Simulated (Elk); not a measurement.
PrBi: Fourier components of the all-electron density

```
Pr Bi
1.0
     4.01042    0.00000    0.00000
     0.00000    4.01042    0.00000
     0.00000    0.00000    4.01042
Pr Bi
1 1
Direct
  0.50000 0.50000 0.50000
  0.00000 0.00000 0.00000
```

Atoms are numbered in the order listed.

Structure from Materials Project entry mp-1011031 (possibly hypothetical), not relaxed further.

Where the f shell is localised, expect the real compound to differ from this run without U.

Runs of this kind can end on a higher state of the open shell or of the magnetic order, so this needn't be the ground state of the method.

Spin–orbit coupling is left out, though it moves levels of the heavy atoms by tenths of an eV or more.

Computed with Elk 11.2.3 with local patches, DFT, PBE, all-electron APW+lo, Dirac cores, scalar-relativistic bands.

Numerical set-up: a Γ-centred 8×8×8 k mesh, Fermi–Dirac smearing of 0.0816 eV, R·Kmax = 8 on the mean sphere radius, lmax = 10, spin-polarised from start moments Pr1 up, ending with a cell moment of 2.40 μB; no run of a second program bears this one out, and levels, gaps and moments can depend on Elk's basis and start.

|F| is in electrons for the cell listed above (2 atoms), for atoms at rest (no thermal factor, no anomalous dispersion); h k l refer to that cell's reciprocal vectors, one member of each set of equal d and |F|.

```json
{"h k l": "0 1 0", "count": "6", "d (Å)": "4.0104", "sin θ/λ (1/Å)": "0.125", "F modulus (e)": "23.99"}
{"h k l": "0 1 -1", "count": "12", "d (Å)": "2.8358", "sin θ/λ (1/Å)": "0.176", "F modulus (e)": "121.01"}
{"h k l": "1 -1 -1", "count": "8", "d (Å)": "2.3154", "sin θ/λ (1/Å)": "0.216", "F modulus (e)": "22.47"}
{"h k l": "2 0 0", "count": "6", "d (Å)": "2.0052", "sin θ/λ (1/Å)": "0.249", "F modulus (e)": "110.23"}
{"h k l": "1 0 2", "count": "24", "d (Å)": "1.7935", "sin θ/λ (1/Å)": "0.279", "F modulus (e)": "?"}
{"h k l": "2 -1 -1", "count": "24", "d (Å)": "1.6372", "sin θ/λ (1/Å)": "0.305", "F modulus (e)": "102.78"}
{"h k l": "2 -2 0", "count": "12", "d (Å)": "1.4179", "sin θ/λ (1/Å)": "0.353", "F modulus (e)": "96.95"}
{"h k l": "2 1 -2", "count": "24", "d (Å)": "1.3368", "sin θ/λ (1/Å)": "0.374", "F modulus (e)": "20.12"}
{"h k l": "3 0 0", "count": "6", "d (Å)": "1.3368", "sin θ/λ (1/Å)": "0.374", "F modulus (e)": "20.12"}
{"h k l": "3 0 1", "count": "24", "d (Å)": "1.2682", "sin θ/λ (1/Å)": "0.394", "F modulus (e)": "?"}
{"h k l": "3 1 -1", "count": "24", "d (Å)": "1.2092", "sin θ/λ (1/Å)": "0.414", "F modulus (e)": "19.40"}
{"h k l": "2 2 2", "count": "8", "d (Å)": "1.1577", "sin θ/λ (1/Å)": "0.432", "F modulus (e)": "?"}
```

(1) Fill in the row 2 2 2.

(2) Fill in the row 3 0 1.

(3) Fill in the row 1 0 2.

(4) What is F(000)?

## Answers

(1) |F| = 88.07 e.

(2) |F| = 92.12 e.

(3) |F| = 21.61 e.

(4) The number of electrons in the cell, 142.

Cost: the Elk run behind this (2 atoms in its input) took 4.5 min on one thread (processor not recorded).
